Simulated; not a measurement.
Crystal: ZrO2.

```xyz
12
Lattice="5.2600 0.0000 0.0000 0.0000 5.0680 0.0000 0.0000 0.0000 5.0770" Properties=species:S:1:pos:R:3 pbc="T T T"
Zr    2.7878    3.7148    1.2692
Zr    2.4722    1.3532    3.8077
Zr    0.1578    1.3532    1.2692
Zr    5.1022    3.7148    3.8077
O     3.8345    2.3465    2.5385
O     1.4255    2.7215    0.0000
O     1.2045    2.7215    2.5385
O     4.0555    2.3465    0.0000
O     4.5289    4.7234    2.0003
O     0.7311    0.3446    4.5388
O     1.8989    0.3446    2.0003
O     3.3611    4.7234    4.5388
```

Measurements of this composition are mostly on another form, of space group No. 14.

| Quantity | Value |
| --- | --- |
| Program | unnamed code |
| Task | relaxation of cell and atoms |
| Functional | PBE |
| Potentials or basis | built-in PAW |
| Cutoff | 420 eV (not typed: the program's choice for these potentials) |
| k mesh | 5 × 5 × 5 |
| Occupations | fermi-dirac, width 0.05 eV |
| Spin | no spin polarisation |

At the start: volume 11.28 Å³/atom.

Question: How do energy, volume and symmetry change on relaxing?

Answer: It ends after 9 steps and the volume is 11.60 Å³/atom (+2.8 %); space group Pca2_1 (No. 29, to 0.05 Å).

The path:
| step | energy change (eV) | largest force (eV/Å) | volume (Å³) |
| --- | --- | --- | --- |
| 1 | 0.0000 | 0.2359 | 135.34 |
| 2 | -0.0553 | 0.0956 | 139.59 |
| 3 | -0.0635 | 0.0927 | 138.97 |
| 4 | -0.0630 | 0.0831 | 139.13 |
| 5 | -0.0671 | 0.0343 | 138.79 |
| 6 | -0.0667 | 0.0112 | 139.00 |
| 7 | -0.0851 | 0.0107 | 139.00 |
| 8 | -0.0845 | 0.0070 | 139.18 |
| 9 | -0.0852 | 0.0070 | 139.18 |

Final structure:
```xyz
12
Lattice="5.3237 0.0000 0.0000 0.0000 5.0980 0.0000 0.0000 0.0000 5.1280" Properties=species:S:1:pos:R:3 pbc="T T T"
Zr    2.8248    3.7430    1.2825
Zr    2.4989    1.3550    3.8465
Zr    0.1629    1.3550    1.2825
Zr    5.1608    3.7430    3.8465
O     3.8650    2.3726    2.5564
O     1.4587    2.7254   -0.0076
O     1.2031    2.7254    2.5564
O     4.1206    2.3726   -0.0076
O     4.6020    4.7665    2.0276
O     0.7217    0.3315    4.5916
O     1.9401    0.3315    2.0276
O     3.3836    4.7665    4.5916
```

Caveat: the plane-wave basis is chosen anew once the cell has moved, so the energies of steps on either side of that aren't comparable; the pressure holds a Pulay correction of +0.7 GPa for the finite cutoff.

Timing: the PBE cell relaxation behind this (12 atoms in its input) took 54 s of wall time on 4 threads of Arm Neoverse V2, with a peak memory of 0.55 GiB. The command was `dft run input.yaml --threads 4 --pin off --max-ram 11264MiB --backend cpu --events-out ev --progress --plain --runs-dir out`. The host was shared with other jobs. The program was a development build.
